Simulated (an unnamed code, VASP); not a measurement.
**Two plane-wave programs on HfS2**

INCAR

```
SYSTEM = HfS2
  PREC = Accurate
  ENCUT = 520
  EDIFF = 1E-8
  ISMEAR = -1
  SIGMA = 0.05
  LREAL = .False.
  LASPH = .True.
  NELM = 100
  ALGO = Normal
  ISIF = 2
  LWAVE = .False.
  LCHARG = .False.
  GGA = PE
  LEPSILON = .True.
  IBRION = 8
```

KPOINTS

```
Automatic mesh
0
Gamma
  8 8 5
  0 0 0
```

POSCAR

```
HfS2
1.0
    3.6396641800      0.0000000000      0.0000000000
   -1.8198320900      3.1520416411      0.0000000000
    0.0000000000      0.0000000000      6.0555624700
Hf S
1 2
Direct
    0.0000000000      0.0000000000      0.0000000000
    0.3333333333      0.6666666667      0.2360479500
    0.6666666667      0.3333333333      0.7639520500
```

Contents of input.yaml:

```yaml
crystal:
  lattice:
    - [3.63966418, 0.0, 0.0]
    - [-1.81983209, 3.1520416411, 0.0]
    - [0.0, 0.0, 6.05556247]
  atoms:
    - { symbol: Hf, position: [0.0, 0.0, 0.0] }
    - { symbol: S, position: [0.3333333333, 0.6666666667, 0.23604795] }
    - { symbol: S, position: [0.6666666667, 0.3333333333, 0.76395205] }
hamiltonian:
  xc: pbe
  pseudopotentials: { kind: paw }
kpoints:
  mp_grid: { grid: [8, 8, 5] }
scf:
  occupations: { method: fixed }
output:
  eigenvalues: true
dielectric:
  method: response
```

The cell is a database's computed one.

Alike in both runs: task Born charges and dielectric tensor; functional PBE; k mesh 8 × 8 × 5; no spin polarisation.

|  | VASP | unnamed code |
| --- | --- | --- |
| version | VASP 6.6.1 | unnamed code |
| potentials or method | VASP PAW PBE potentials, release 64 (Hf_pv, S) | unnamed-code PAW |
| plane-wave cutoff (eV) | 520 | 420 |
| occupations | fermi-dirac, width 0.05 eV | fixed |
| valence electrons in the cell | 22 | 38 |

```csv
,VASP,unnamed code,unnamed code less VASP
gap on the k mesh at the Fermi level (eV),1.22,1.20,-0.017
least direct gap on the mesh (eV),1.93,1.92,-0.012
mean electronic dielectric constant,8.32,8.01,-0.310
mean Born charge of the atom that differs most (e),5.17,5.06,-0.117
```

The two sets of potentials don't hold the same shells in valence.

Caveats: spin-orbit coupling is left out, which moves the levels of the heavy elements; an odd mesh through Γ misses points on the zone boundary, where band edges often lie (VASP); odd divisions of the mesh miss points on the zone boundary, where band edges often lie, so the gap on the mesh can be too wide (unnamed code). A hybrid or GW would open this gap; PBE tends to underestimate it.

Run times:

|  | VASP | unnamed code |
| --- | --- | --- |
| wall time | not given | 135 s |
| run on | 1 core | 2 threads |
| processor | Intel Xeon Platinum 8559C (Emerald Rapids) | Intel Xeon at 2.7 GHz |
| launch command | `mpirun -np 1 vasp_std > vasp.out` | `dft run input.yaml --threads 2 --pin off --max-ram 5632MiB --backend cpu --events-out ev --progress --plain --runs-dir out` |

Each time is that of a single run on a shared host, so it is rough. A run may also have computed things that aren't shown. The unnamed code was a development build. These times show the scale of the cost.
